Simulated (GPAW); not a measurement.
Wanted: an ASE script for a GPAW 26.7.0 run.

```yaml
Task: band structure
Functional: PBE
Potentials_or_basis: GPAW PAW data sets (gpaw-data 1.2.1)
Basis: fd
Grid_spacing: 0.2 Å
k_mesh: 8 × 8 × 8
Occupations: fermi-dirac, width 0.05 eV
Spin: no spin polarisation
Maxiter: 150
Band_path: GXWKGLUWLK,UX
Band_points: 100
```

The structure of AlAs lies in AlAs.cif:

```cif
data_AlAs
_cell_length_a 5.66080000
_cell_length_b 5.66080000
_cell_length_c 5.66080000
_cell_angle_alpha 90.00000000
_cell_angle_beta 90.00000000
_cell_angle_gamma 90.00000000
_space_group_name_H-M_alt 'F-43m'
_space_group_name_Hall 'F -4 2 3'
_space_group_IT_number 216
loop_
_space_group_symop_operation_xyz
'x,y,z'
'y,-x,-z'
'-x,-y,z'
'-y,x,-z'
'x,-y,-z'
'y,x,z'
'-x,y,-z'
'-y,-x,z'
'z,x,y'
'-z,y,-x'
'z,-x,-y'
'-z,-y,x'
'-z,x,-y'
'z,y,x'
'-z,-x,y'
'z,-y,-x'
'y,z,x'
'-x,-z,y'
'-y,z,-x'
'x,-z,-y'
'-y,-z,x'
'x,z,y'
'y,-z,-x'
'-x,z,-y'
'x,y+1/2,z+1/2'
'y,-x+1/2,-z+1/2'
'-x,-y+1/2,z+1/2'
'-y,x+1/2,-z+1/2'
'x,-y+1/2,-z+1/2'
'y,x+1/2,z+1/2'
'-x,y+1/2,-z+1/2'
'-y,-x+1/2,z+1/2'
'z,x+1/2,y+1/2'
'-z,y+1/2,-x+1/2'
'z,-x+1/2,-y+1/2'
'-z,-y+1/2,x+1/2'
'-z,x+1/2,-y+1/2'
'z,y+1/2,x+1/2'
'-z,-x+1/2,y+1/2'
'z,-y+1/2,-x+1/2'
'y,z+1/2,x+1/2'
'-x,-z+1/2,y+1/2'
'-y,z+1/2,-x+1/2'
'x,-z+1/2,-y+1/2'
'-y,-z+1/2,x+1/2'
'x,z+1/2,y+1/2'
'y,-z+1/2,-x+1/2'
'-x,z+1/2,-y+1/2'
'x+1/2,y,z+1/2'
'y+1/2,-x,-z+1/2'
'-x+1/2,-y,z+1/2'
'-y+1/2,x,-z+1/2'
'x+1/2,-y,-z+1/2'
'y+1/2,x,z+1/2'
'-x+1/2,y,-z+1/2'
'-y+1/2,-x,z+1/2'
'z+1/2,x,y+1/2'
'-z+1/2,y,-x+1/2'
'z+1/2,-x,-y+1/2'
'-z+1/2,-y,x+1/2'
'-z+1/2,x,-y+1/2'
'z+1/2,y,x+1/2'
'-z+1/2,-x,y+1/2'
'z+1/2,-y,-x+1/2'
'y+1/2,z,x+1/2'
'-x+1/2,-z,y+1/2'
'-y+1/2,z,-x+1/2'
'x+1/2,-z,-y+1/2'
'-y+1/2,-z,x+1/2'
'x+1/2,z,y+1/2'
'y+1/2,-z,-x+1/2'
'-x+1/2,z,-y+1/2'
'x+1/2,y+1/2,z'
'y+1/2,-x+1/2,-z'
'-x+1/2,-y+1/2,z'
'-y+1/2,x+1/2,-z'
'x+1/2,-y+1/2,-z'
'y+1/2,x+1/2,z'
'-x+1/2,y+1/2,-z'
'-y+1/2,-x+1/2,z'
'z+1/2,x+1/2,y'
'-z+1/2,y+1/2,-x'
'z+1/2,-x+1/2,-y'
'-z+1/2,-y+1/2,x'
'-z+1/2,x+1/2,-y'
'z+1/2,y+1/2,x'
'-z+1/2,-x+1/2,y'
'z+1/2,-y+1/2,-x'
'y+1/2,z+1/2,x'
'-x+1/2,-z+1/2,y'
'-y+1/2,z+1/2,-x'
'x+1/2,-z+1/2,-y'
'-y+1/2,-z+1/2,x'
'x+1/2,z+1/2,y'
'y+1/2,-z+1/2,-x'
'-x+1/2,z+1/2,-y'
loop_
_atom_site_label
_atom_site_type_symbol
_atom_site_symmetry_multiplicity
_atom_site_Wyckoff_symbol
_atom_site_fract_x
_atom_site_fract_y
_atom_site_fract_z
_atom_site_occupancy
As1 As 4 c 0.2500000000 0.2500000000 0.2500000000 1
Al1 Al 4 a 0.0000000000 0.0000000000 0.0000000000 1
```

The input as run:

run.py

```python
import spglib
from ase import Atoms
from ase.dft.bandgap import bandgap
from ase.io import read, write
from gpaw import GPAW

atoms = read('AlAs.cif')
cell, positions, numbers = spglib.find_primitive(
    (atoms.cell[:], atoms.get_scaled_positions(), atoms.numbers), symprec=1e-4)
atoms = Atoms(numbers, cell=cell, scaled_positions=positions, pbc=True)

calc = GPAW(mode='fd',
            h=0.2,
            xc='PBE',
            kpts={'size': (8, 8, 8), 'gamma': True},
            occupations={'name': 'fermi-dirac', 'width': 0.05},
            nbands=11,
            convergence={'density': 1e-05, 'energy': 1e-05},
            maxiter=150,
            txt='gpaw.txt')
atoms.calc = calc
energy = atoms.get_potential_energy()
forces = atoms.get_forces()
calc.write('gs.gpw')
write('result.traj', atoms)
print(f'Energy: {energy:.6f} eV')
print('Forces (eV/A):')
print(forces.round(4))
print('Fermi level:', round(calc.get_fermi_level(), 4), 'eV')
print(f'Gap: {bandgap(calc)[0]:.4f} eV, direct: {bandgap(calc, direct=True)[0]:.4f} eV')

path = atoms.cell.bandpath('GXWKGLUWLK,UX', npoints=100, eps=1e-4)
bs_calc = calc.fixed_density(kpts=path, symmetry='off', nbands=21,
                             convergence={'bands': 'CBM+6.0', 'eigenstates': 1e-6}, txt='bands.txt')
bs = bs_calc.band_structure()
bs.write('bs.json')
print(f'Gap on the path: {bandgap(bs_calc)[0]:.4f} eV')
```

Potentials or basis: GPAW PAW data sets (gpaw-data 1.2.1), fd.

Command:

```console
$ OMP_NUM_THREADS=1 python run.py
```

Results of the run:

The band gap on the k mesh is 1.43 eV, indirect (least direct gap 2.07 eV) and the band gap along the path is 1.43 eV, indirect (least direct gap 2.07 eV).

Caveat: the real-space grid adds noise to forces.

Run time: 47 s on 1 thread of Intel(R) Xeon(R) 6975P-C (Granite Rapids), on a shared host, peak memory 0.38 GiB.
